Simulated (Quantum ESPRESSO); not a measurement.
Sc, 1 atom in the cell. It takes space group I4/mmm (No. 139, tetragonal). The conventional cell has a = 3.834 Å, b = 3.834 Å, c = 3.435 Å, α = 90.00°, β = 90.00°, γ = 90.00°. Sc (site symmetry 4/mmm) is surrounded by 10 Sc at 3.21 to 3.44 Å. This isn't the form of Sc at room conditions, which is hcp.

- Program: Quantum ESPRESSO 7.5
- Task: single point
- Functional: PBE0
- Potentials or basis: PseudoDojo 0.4 SR PBE stringent
- Cutoff: 1061 eV
- Density cutoff: 4245 eV
- k mesh: 6 × 6 × 6
- Occupations: cold, width 0.136 eV
- Spin: no spin polarisation
- q mesh for exact exchange: 3 × 3 × 3
- Cutoff for exact exchange: 2122.49 eV
- Mixing beta: 0.5
- Most SCF iterations: 120
- SCF threshold: 1e-07 Ry

Potentials or basis: PseudoDojo 0.4 SR PBE stringent.

The run is started by

```bash
$ OMP_NUM_THREADS=2 pw.x -in pw.in > pw.out
```

Hardware: 2 threads of Arm Neoverse V2, on a shared host.

How long does it take, and how much memory?

Run time: 5.8 min on 2 threads of Arm Neoverse V2, on a shared host, peak memory 0.64 GiB. Counts: scf iterations 19, bands 11, k points 30, g dense 15859.
